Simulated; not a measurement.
**YAl2: a single-point run**

Aim: a sound single-point run of YAl2. The structure is shown as the input types it.

Method: DFT, PBE, all-electron PAW with datasets made for the crystal, scalar-relativistic.

**1. Starting point**

Symmetry: Fd-3m, No. 227, cubic system. The conventional cell has a = 7.849 Å, b = 7.849 Å, c = 7.849 Å, α = 90.00°, β = 90.00°, γ = 90.00°. Y (site symmetry -43m) is surrounded by 12 Al at 3.25 Å and 4 Y at 3.40 Å. Al (site symmetry -3m) has 6 Al at 2.77 Å as nearest neighbours.

Structure file:

```xyz
6
Lattice="0.0000 3.9244 3.9244 3.9244 0.0000 3.9244 3.9244 3.9244 0.0000" Properties=species:S:1:pos:R:3 pbc="T T T"
Y     1.9622    1.9622    1.9622
Y     0.0000    0.0000    0.0000
Al    2.9433    4.9055    2.9433
Al    2.9433    2.9433    4.9055
Al    4.9055    2.9433    2.9433
Al    4.9055    4.9055    4.9055
```

**2. Input and run**

The input, input.yaml:

```yaml
crystal:
  lattice:
    - [0.0, 3.9244367451, 3.9244367451]
    - [3.9244367451, 0.0, 3.9244367451]
    - [3.9244367451, 3.9244367451, 0.0]
  atoms:
    - { symbol: "Y", position: [0.25, 0.25, 0.25] }
    - { symbol: "Y", position: [0.0, 0.0, 0.0] }
    - { symbol: Al, position: [0.625, 0.125, 0.625] }
    - { symbol: Al, position: [0.625, 0.625, 0.125] }
    - { symbol: Al, position: [0.125, 0.625, 0.625] }
    - { symbol: Al, position: [0.625, 0.625, 0.625] }
kpoints:
  mp_grid: { grid: [1, 1, 1] }
  band_path:
    path:
      - [0.0, 0.0, 0.0]
      - [0.5, 0.0, 0.5]
      - [0.625, 0.25, 0.625]
      - [0.375, 0.375, 0.75]
      - [0.0, 0.0, 0.0]
      - [0.5, 0.5, 0.5]
      - [0.5, 0.25, 0.75]
      - [0.5, 0.0, 0.5]
    npoints: 8
scf:
  occupations: { method: fermi_dirac, width: 0.03 }
  max_iter: 60
hamiltonian:
  xc: pbe
  pseudopotentials: { kind: all_electron, datasets: crystal }
output:
  forces: true
  stress: true
  eigenvalues: true
  efg: { contact_densities: true }
```

On the command line:

```sh
$ dft run input.yaml --threads 2 --pin off --max-ram 6144MiB --backend cpu --events-out ev --progress --plain --runs-dir out
```

What happens when this is run?

This run ends as converged, with warnings (crystal datasets made, gradients without spin orbit). That alone doesn't make the input a sound one.

Look at the input: kpoints.mp_grid.grid is [1, 1, 1]. Band dispersion is ignored when only one k-point is used.

Run again and compare: set kpoints.mp_grid.grid to [8, 8, 8].

Cost: of two timed runs behind this (inputs of 6 atoms), the shorter took 8.2 s of wall time and the longer 13 s, on 2 threads (processor not recorded). The program was a development build.
